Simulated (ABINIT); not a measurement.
Runs of ABINIT 10.8.3 (patched build) on YN. It takes space group Fm-3m (No. 225, cubic). Conventional cell: a = 4.877 Å, b = 4.877 Å, c = 4.877 Å, α = 90.00°, β = 90.00°, γ = 90.00°. Y (site symmetry m-3m) has 6 N at 2.44 Å as nearest neighbours. N (site symmetry m-3m) is surrounded by 6 Y at 2.44 Å. 

```tsv
cell	gap on the mesh (eV)	pressure (GPa)
relaxed to 30 GPa	none	30.0
relaxed to 5 GPa	(b)	5.0
relaxed	0.27	0.0
relaxed to 10 GPa	(a)	10.0
relaxed to 20 GPa	0.08	20.0
```

Alike in all rows: task relaxation of cell and atoms; level PBE; potentials or basis JTH PAW PBE v2.0; no spin polarisation; k mesh 9 × 9 × 9; cutoff (eV) 707; smearing fermi-dirac 0.05 eV.

Estimate the missing entries.

(a) 0.17; (b) 0.22.

Caveats: an odd mesh through Γ misses points on the zone boundary, where band edges often lie (some runs).

A k mesh can miss the band edges, and the runs leave out spin-orbit coupling on Y.

A gap of «none» marks a metal or a gap under the smearing width.

Time and hardware: 5 timed runs behind this (PBE cell relaxation; inputs of 2 atoms) took 56 to 91 s of wall time each (median 74 s), on one thread of Arm Neoverse V2. Launch command: `abinit run.abi > log 2>&1`. The hosts were shared, so the times are rough.
